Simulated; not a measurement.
**BeCo: input and output of an SCF run**

The cell (4 atoms) is BeCo as an experimental structure (space group Pm-3m, primitive cell doubled). Source: COD entry 9008806, which need not be the ambient phase.

Theory: DFT, PBE, PAW, plane waves, scalar-relativistic.

Input file:

```yaml
crystal:
  lattice:
    - [-2.606, 0.0, -2.606]
    - [0.0, -2.606, 0.0]
    - [-2.606, 0.0, 2.606]
  atoms:
    - { symbol: Be, position: [0.0, 0.0, 0.0] }
    - { symbol: Be, position: [0.5, 0.0, 0.5] }
    - { symbol: Co, position: [0.0, 0.5, 0.5], spin: 3.0 }
    - { symbol: Co, position: [0.5, 0.5, 0.0], spin: -3.0 }
magnetization:
  spin_polarized: true
hamiltonian:
  xc: pbe
  pseudopotentials: { kind: paw }
basis:
  ecutwfc: 420
kpoints:
  mp_grid: { grid: [7, 9, 7] }
scf:
  occupations: { method: fermi_dirac, width: 0.1 }
output:
  forces: true
  stress: true
```

What the program printed (shortened):

```
Pseudopotentials: kind: paw
Pseudopotential: Be, paw, valence charge 2, recommended cutoff 420 eV (normal), Be.paw
Pseudopotential: Co, paw, valence charge 17, recommended cutoff 420 eV (normal), Co.paw
Functional definition: PBE
Crystal: 4 atoms, lattice volume = 35.396 Å³
Basis set: ecut = 420 eV, 697 PW (Γ), exchange–correlation on 50×36×50 points (8 copies of the dense FFT grid, shifted against one another)
Bands: 27, of which v1, the nominal top of the filled ones, is band 19 counted from 1 (18 counted from 0)
Symmetry: 16 space group operations
Space group: P4/mmm (ITA 123), of the structure as read, at distance tolerance 3.3e-5 Å
Magnetic group: BNS 123.349 (UNI 1009), of the structure as read, at distance tolerance 3.3e-5 Å
k-points: 50 of 441
Non-local potential: Be, projectors of the file, l = 0: 2, l = 1: 2, l = 2: 1
Non-local potential: Co, projectors of the file, l = 0: 3, l = 1: 2, l = 2: 3, l = 3: 1
Initial density: superposition of atomic densities (chi_scale 0.1, normalization cell)
Starting moments: Σ|m| = 6 μB on 2 of 4 sites
Starting magnetic order: antiferromagnet; a translation exchanges its spin sublattices: spin-degenerate at every k-point
Initial wavefunctions: pseudopotential atomic-orbital guess
Functional: x = pbe(κ = 0.804, μ = 0.2195149727645171), c = pbe(β = 0.06672455060314922)
the translation (0.5, 0, 0.5) carries every atom to within crystal.symmetry.tolerance of an atom of its element with the starting moment reversed, but both spin channels are solved: the dense FFT box has an odd point count along it
SCF iter   1: F=—  HF=-10440.518054 eV  |F-HF|=—  |Δ(HF+E_count)|=         —  Δρ=2.21e-1 (↑2.21e-1 ↓2.21e-1)  dr2=7.05e0  dr2_m=1.35e1  M=-0.000 μB ∫|m|=2.140 μB  β_m=0.30  ethr=3.10e-3  ⟨swp⟩=5.3  Hψ=11146  notcnv=0  defer=26
Mixer restart at iter 1: flushing history
preconditioner: auto → Kerker (q_TF=auto, 2.761 Å⁻¹)  [metal: Δε(μ)=0.043 eV  Ē_g=8.626 eV  σ=0.100 eV  W_gap=0.11  n_scr=10 (ndim 8)  ℏωp=29.3 eV  f_vac=0.000  D(μ)=4.23/eV (n_scr^D=62)]
spin=Collinear: Kerker preconditioning applied to the charge; magnetization (m = ρ↑ − ρ↓) channel mixes plain (no charge-response kernel on spin).
SCF iter   2: F=—  HF=-10437.336338 eV  |F-HF|=—  |Δ(HF+E_count)|=    3.18e0  Δρ=1.44e-1 (↑1.44e-1 ↓1.44e-1)  dr2=1.74e-1  dr2_m=6.72e0  M=-0.000 μB ∫|m|=2.093 μB  β_m=0.51  ethr=3.10e-3  ⟨swp⟩=2.8  Hψ=5867  notcnv=0  defer=110
SCF iter   3: F=—  HF=-10439.112906 eV  |F-HF|=—  |Δ(HF+E_count)|=    1.78e0  Δρ=9.62e-2 (↑9.62e-2 ↓9.62e-2)  dr2=3.13e-1  dr2_m=2.83e0  M=0.000 μB ∫|m|=1.221 μB  β_m=0.64  ethr=4.59e-4  ⟨swp⟩=2.8  Hψ=6156  notcnv=0  defer=118
SCF iter   4: F=—  HF=-10439.218191 eV  |F-HF|=—  |Δ(HF+E_count)|=   1.05e-1  Δρ=2.81e-2 (↑2.81e-2 ↓2.81e-2)  dr2=7.77e-1  dr2_m=5.82e-2  M=-0.000 μB ∫|m|=0.295 μB  β_m=0.80  ethr=4.59e-4  ⟨swp⟩=2.0  Hψ=5566  notcnv=0  defer=122
SCF iter   5: F=—  HF=-10438.952722 eV  |F-HF|=—  |Δ(HF+E_count)|=   2.65e-1  Δρ=2.75e-2 (↑2.75e-2 ↓2.75e-2)  dr2=4.60e-1  dr2_m=5.00e-2  M=-0.000 μB ∫|m|=0.112 μB  β_m=0.90  ethr=4.59e-4  ⟨swp⟩=2.4  Hψ=5830  notcnv=0  defer=136
SCF iter   6: F=—  HF=-10439.055248 eV  |F-HF|=—  |Δ(HF+E_count)|=   1.03e-1  Δρ=1.23e-2 (↑1.23e-2 ↓1.23e-2)  dr2=1.20e-1  dr2_m=3.00e-4  M=-0.000 μB ∫|m|=0.024 μB  β_m=0.95  ethr=4.59e-4  ⟨swp⟩=2.2  Hψ=4806  notcnv=0  defer=134
SCF iter   7: F=—  HF=-10439.074789 eV  |F-HF|=—  |Δ(HF+E_count)|=   1.95e-2  Δρ=5.42e-3 (↑5.42e-3 ↓5.30e-3)  dr2=2.56e-2  dr2_m=1.99e-4  M=-0.000 μB ∫|m|=0.021 μB  β_m=0.97  ethr=3.15e-4  ⟨swp⟩=2.4  Hψ=4212  notcnv=0  defer=134
SCF iter   8: F=—  HF=-10439.074379 eV  |F-HF|=—  |Δ(HF+E_count)|=   4.11e-4  Δρ=2.15e-3 (↑1.37e-3 ↓2.15e-3)  dr2=2.63e-3  dr2_m=1.37e-4  M=-0.000 μB ∫|m|=0.015 μB  β_m=0.69  ethr=6.74e-5  ⟨swp⟩=2.1  Hψ=3794  notcnv=0  defer=134
SCF iter   9: F=—  HF=-10439.074147 eV  |F-HF|=—  |Δ(HF+E_count)|=   2.32e-4  Δρ=6.09e-4 (↑6.09e-4 ↓5.93e-4)  dr2=9.52e-5  dr2_m=9.38e-5  M=-0.000 μB ∫|m|=0.014 μB  β_m=0.84  ethr=6.91e-6  ⟨swp⟩=2.3  Hψ=4788  notcnv=0  defer=134
SCF iter  10: F=—  HF=-10439.074168 eV  |F-HF|=—  |Δ(HF+E_count)|=   2.15e-5  Δρ=1.77e-4 (↑1.77e-4 ↓1.72e-4)  dr2=1.55e-5  dr2_m=4.74e-6  M=-0.000 μB ∫|m|=0.004 μB  β_m=0.92  ethr=2.51e-7  ⟨swp⟩=2.0  Hψ=3619  notcnv=0  defer=134
SCF iter  11: F=—  HF=-10439.074170 eV  |F-HF|=—  |Δ(HF+E_count)|=   1.59e-6  Δρ=2.75e-5 (↑9.40e-6 ↓2.75e-5)  dr2=1.49e-7  dr2_m=8.38e-8  M=-0.000 μB ∫|m|=0.001 μB  β_m=0.96  ethr=4.07e-8  ⟨swp⟩=2.0  Hψ=3751  notcnv=0  defer=134
SCF iter  12: F=—  HF=-10439.074170 eV  |F-HF|=—  |Δ(HF+E_count)|=   1.60e-7  Δρ=7.33e-5 (↑7.33e-5 ↓5.89e-5)  dr2=6.75e-8  dr2_m=1.41e-6  M=-0.002 μB ∫|m|=0.002 μB  β_m=0.96  ethr=3.92e-10  ⟨swp⟩=2.0  Hψ=3819  notcnv=0  defer=134
SCF iter  13: F=—  HF=-10439.074170 eV  |F-HF|=—  |Δ(HF+E_count)|=   1.02e-7  Δρ=4.45e-5 (↑4.45e-5 ↓3.27e-5)  dr2=5.69e-8  dr2_m=4.79e-7  M=-0.001 μB ∫|m|=0.001 μB  β_m=0.79  ethr=1.78e-10  ⟨swp⟩=1.0  Hψ=2700  notcnv=0  defer=134
SCF iter  14: F=-10439.074170 eV  HF=-10439.074170 eV  |F-HF|=3.15e-7  |Δ(HF+E_count)|=   1.78e-7  Δρ=8.55e-5 (↑5.70e-5 ↓8.55e-5)  dr2=1.53e-7  dr2_m=1.63e-6  M=-0.002 μB ∫|m|=0.002 μB  β_m=0.58  ethr=1.50e-10  ⟨swp⟩=2.0  Hψ=4664  notcnv=0  defer=134  recentre
SCF iter  15: F=-10439.074170 eV  HF=-10439.074170 eV  |F-HF|=1.11e-7  |Δ(HF+E_count)|=   6.11e-8  Δρ=6.94e-5 (↑6.91e-5 ↓6.94e-5)  dr2=3.86e-9  dr2_m=1.55e-6  M=-0.002 μB ∫|m|=0.002 μB  β_m=0.63  ethr=1.50e-10  ⟨swp⟩=2.0  Hψ=4617  notcnv=0  defer=134
SCF iter  16: F=-10439.074170 eV  HF=-10439.074171 eV  |F-HF|=3.55e-7  |Δ(HF+E_count)|=   3.40e-7  Δρ=1.24e-4 (↑1.17e-4 ↓1.24e-4)  dr2=1.02e-8  dr2_m=4.70e-6  M=-0.003 μB ∫|m|=0.003 μB  β_m=0.63  ethr=1.02e-11  ⟨swp⟩=2.0  Hψ=4187  notcnv=0  defer=134
[... 5 iterations left out ...]
Mixer restart at iter 21: flushing history
SCF iter  22: F=—  HF=-10439.078341 eV  |F-HF|=—  |Δ(HF+E_count)|=         —  Δρ=1.06e-2 (↑1.06e-2 ↓1.05e-2)  dr2=3.44e-5  dr2_m=3.62e-2  M=-0.274 μB ∫|m|=0.300 μB  β_m=0.75  ethr=1.02e-11  ⟨swp⟩=5.1  Hψ=9279  notcnv=0  defer=134
Mixer restart at iter 22: flushing history
SCF iter  23: F=—  HF=-10439.082230 eV  |F-HF|=—  |Δ(HF+E_count)|=         —  Δρ=1.36e-2 (↑1.35e-2 ↓1.36e-2)  dr2=5.87e-5  dr2_m=5.94e-2  M=-0.440 μB ∫|m|=0.487 μB  β_m=0.75  ethr=1.02e-11  ⟨swp⟩=5.1  Hψ=9695  notcnv=0  defer=134
Mixer restart at iter 23: flushing history
SCF iter  24: F=—  HF=-10439.082289 eV  |F-HF|=—  |Δ(HF+E_count)|=   5.92e-5  Δρ=1.12e-2 (↑1.12e-2 ↓1.09e-2)  dr2=1.01e-4  dr2_m=3.96e-2  M=-0.552 μB ∫|m|=0.618 μB  β_m=0.27  ethr=1.02e-11  ⟨swp⟩=5.1  Hψ=9831  notcnv=0  defer=134
SCF iter  25: F=—  HF=-10439.081382 eV  |F-HF|=—  |Δ(HF+E_count)|=   9.07e-4  Δρ=5.29e-3 (↑4.90e-3 ↓5.29e-3)  dr2=1.82e-3  dr2_m=7.73e-3  M=-0.653 μB ∫|m|=0.744 μB  β_m=0.53  ethr=1.02e-11  ⟨swp⟩=5.8  Hψ=10563  notcnv=0  defer=134
SCF iter  26: F=—  HF=-10439.082181 eV  |F-HF|=—  |Δ(HF+E_count)|=   7.99e-4  Δρ=7.85e-3 (↑7.85e-3 ↓7.81e-3)  dr2=4.82e-5  dr2_m=1.99e-2  M=-0.755 μB ∫|m|=0.884 μB  β_m=0.75  ethr=1.02e-11  ⟨swp⟩=6.2  Hψ=11188  notcnv=0  defer=134
SCF iter  27: F=—  HF=-10439.080879 eV  |F-HF|=—  |Δ(HF+E_count)|=   1.30e-3  Δρ=1.19e-3 (↑1.07e-3 ↓1.19e-3)  dr2=4.90e-5  dr2_m=4.01e-4  M=-0.711 μB ∫|m|=0.824 μB  β_m=0.87  ethr=1.02e-11  ⟨swp⟩=5.2  Hψ=10256  notcnv=0  defer=132
SCF iter  28: F=—  HF=-10439.080863 eV  |F-HF|=—  |Δ(HF+E_count)|=   1.55e-5  Δρ=6.07e-4 (↑6.07e-4 ↓4.35e-4)  dr2=1.62e-5  dr2_m=8.37e-5  M=-0.706 μB ∫|m|=0.820 μB  β_m=0.76  ethr=1.02e-11  ⟨swp⟩=4.0  Hψ=7502  notcnv=0  defer=132
SCF iter  29: F=—  HF=-10439.080856 eV  |F-HF|=—  |Δ(HF+E_count)|=   7.63e-6  Δρ=2.96e-4 (↑2.15e-4 ↓2.96e-4)  dr2=2.96e-6  dr2_m=2.07e-5  M=-0.704 μB ∫|m|=0.817 μB  β_m=0.64  ethr=1.02e-11  ⟨swp⟩=4.0  Hψ=7358  notcnv=0  defer=132
SCF iter  30: F=—  HF=-10439.080854 eV  |F-HF|=—  |Δ(HF+E_count)|=   1.32e-6  Δρ=6.72e-5 (↑6.72e-5 ↓3.39e-5)  dr2=2.17e-6  dr2_m=2.76e-7  M=-0.702 μB ∫|m|=0.815 μB  β_m=0.82  ethr=1.02e-11  ⟨swp⟩=3.4  Hψ=6376  notcnv=0  defer=132
SCF iter  31: F=—  HF=-10439.080854 eV  |F-HF|=—  |Δ(HF+E_count)|=   2.26e-7  Δρ=3.54e-5 (↑3.54e-5 ↓1.63e-5)  dr2=5.56e-7  dr2_m=1.05e-7  M=-0.703 μB ∫|m|=0.815 μB  β_m=0.91  ethr=1.02e-11  ⟨swp⟩=3.0  Hψ=5668  notcnv=0  defer=132
SCF iter  32: F=—  HF=-10439.080854 eV  |F-HF|=—  |Δ(HF+E_count)|=   2.93e-8  Δρ=5.66e-6 (↑5.66e-6 ↓4.61e-6)  dr2=1.90e-8  dr2_m=1.07e-9  M=-0.702 μB ∫|m|=0.815 μB  β_m=0.95  ethr=1.02e-11  ⟨swp⟩=3.0  Hψ=5404  notcnv=0  defer=132
SCF iter  33: F=-10439.080854 eV  HF=-10439.080854 eV  |F-HF|=3.72e-8  |Δ(HF+E_count)|=   4.25e-9  Δρ=7.53e-6 (↑7.53e-6 ↓4.21e-6)  dr2=4.09e-8  dr2_m=1.33e-9  M=-0.702 μB ∫|m|=0.815 μB  ethr=1.02e-11  ⟨swp⟩=1.0  Hψ=7740  notcnv=0
SCF 1 converged in 33 iterations: F = -10439.080854 eV  dr2 = 4.09e-8
  greatest PAW one-centre occupation: 1.000 electrons in one spin orbital (limit 2), on the Co atom at site 3 (counted from 0), in its partial waves of l = 1
at 6 of the mixer's solves, the last at iteration 18, it left a direction of its history that read negative out of its fit and stepped the other way along it
WARN: the starting moments were not kept: 1 of 2 ended reversed and 1 kept their direction, counting a site from 0.1 of the cell's largest site moment. The largest reversed, site 2 (counted from 0, in the order of the report's site_moments_mub), started with +3.0 μB and closes at -3.7e-1 μB in its sphere. The starting moments cancel, and the net magnetisation is 7.1e-1 μB in size, over 0.1 of its absolute magnetisation of 8.1e-1 μB. The SCF closed on another magnetic arrangement than the starting moments describe; [...]
SCF converged after 33 iterations
Magnetization: -0.7024 μB (18.6488 up, 19.3512 down)
Absolute magnetization: 0.8150 μB (∫|ρ↑−ρ↓|, with the PAW one-centre terms)
Spin contamination: 0.0063 ħ² per cell (⟨S²⟩ above its minimum at these occupations)
Per-site moments (μB) at R_I (Å): [(0.0171, 0.9309), (0.0171, 0.9309), (-0.3709, 0.9309), (-0.3709, 0.9309)]
Free energy (F): -10439.080854 eV
Harris-Foulkes:  -10439.080854 eV  (|F-HF|=3.72e-8)
Internal energy: -10438.950978 eV  (E = F + TS)
E sigma→0 (E₀):  -10439.015916 eV
Entropy (-TS):   -0.129876 eV (-32.469 meV/atom)
Fermi energy:    14.431891 eV
--- Per-component energies (eV) ---
  E_band       = -574.807320
  E_kinetic    = 955.010446
  E_local      = -6802.832754  (includes V_loc(G=0)·N_el)
  E_nonlocal   = 917.122604
  E_hartree    = 2896.490250
  E_xc         = -359.407975
  E_vxc        = -454.491202  (∫ρ·V_xc dr)
  E_paw        = -3150.449989  (= ΣΔE_a)
  E_vpaw       = -982.594956  (= ΣTr[D̂ρ^β])
  E_aug_tail   = 0.000235  (compensation charges beyond the density's cutoff)
  E_ewald      = -4894.883795
  E_smearing   = -0.129876  (= −TS)
  E_closure    = -0.000000  (closes the sum)
  Σ components = -10439.080854   (vs F -10439.080854, Δ=0.00e0)
--- Forces (eV/Å), atoms counted from 1 ---
  atom   1  Be     0.00000000     0.00000000     0.00000000
  atom   2  Be    -0.00000000     0.00000000    -0.00000000
  atom   3  Co    -0.00000000     0.00000000     0.00000000
  atom   4  Co    -0.00000000     0.00000000     0.00000000
  max |Σ_I F_I| component: 2.52e-28 eV/Å
--- Stress (GPa, compression-positive) ---
       -2.667456       0.000000       0.000000
        0.000000      -2.692859       0.000000
       -0.000000       0.000000      -2.667456
  P = ⅓ Tr σ = -2.6759 GPa (-26.759 kbar)
```

Among 12 converged runs of this cell from various starts and settings, this end is the lowest found.

The log names the space group P4/mmm, not the crystal's Pm-3m, as the starting moments make like atoms unequal.

A small moment in a metal is sensitive to the mesh and the smearing. The mesh is too coarse to rank close states of a metal with certainty: differences of some tens of meV/atom may change, at times in sign. The program warns that the starting moments weren't kept.

The run took 14 s on 2 threads of Arm Neoverse V1, with other jobs on the host, peak memory 0.39 GiB.
